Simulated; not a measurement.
Crystal: CrCl3.

```xyz
8
Lattice="2.9981 1.7309 5.9617 -2.9981 1.7309 5.9617 0.0000 -3.4619 5.9617" Properties=species:S:1:pos:R:3 pbc="T T T"
Cr    0.0000    0.0000    5.9642
Cr    0.0000    0.0000   11.9210
Cl    1.9326    0.1176   10.5879
Cl    1.0681   -1.6149    7.2973
Cl   -1.9326   -0.1176    7.2973
Cl   -0.8645   -1.7325   10.5879
Cl    0.8645    1.7325    7.2973
Cl   -1.0681    1.6149   10.5879
```

The cell is a database's computed one.

Base run:

* Program: an electronic-structure code
* Functional: PBEsol
* Potentials or basis: built-in PAW
* Cutoff: 420 eV
* Density cutoff: 1680 eV
* k mesh: 6 × 6 × 6
* Occupations: fermi-dirac, width 0.05 eV
* Spin: collinear spin, ferromagnetic start
* Starting moments: [3.0, 3.0, 0.0, 0.0, 0.0, 0.0, 0.0, 0.0] μB
* Hubbard terms: Cr d U = 1 eV

Its results: band gap on the k mesh 1.86 eV, indirect (least direct gap 1.92 eV); pressure -1.4 GPa; net moment 6.00 μB per cell; site moments Cr +2.70; Cl -0.03 μB; largest force 0.249 eV/Å.

After a change of settings the same cell gave: band gap on the k mesh 2.31 eV, indirect (least direct gap 2.33 eV); pressure 0.7 GPa; net moment 6.00 μB per cell; site moments Cr +2.90; Cl -0.09 μB; largest force 0.090 eV/Å. Which change was it?
A. hubbard terms from Cr d U = 1 eV to Cr d U = 5 eV
B. hubbard terms from Cr d U = 1 eV to none; hubbard projectors from ortho-atomic (the default) to none
C. hubbard terms from Cr d U = 1 eV to Cr d U = 2 eV

A.

Caveats: the magnetic or orbital state may not be the lowest; only a ferromagnetic start was run, and an antiferromagnetic order may lie lower in energy; the PAW data sets come from PBE, with cores solved anew for the run's functional, which leaves a small shift of forces and pressure; the density of states is complete only up to the lowest level of the last band computed.

Not every run made on this cell is shown here.

Run times: 8 timed runs behind this (inputs of 8 atoms) needed 52 to 83 s of wall time each (median 60 s), on 4 threads of Arm Neoverse V2. Launch command: `dft run input.yaml --threads 4 --pin off --max-ram 11264MiB --backend cpu --events-out ev --progress --plain --runs-dir out`. The hosts were shared, and the program was a development build.
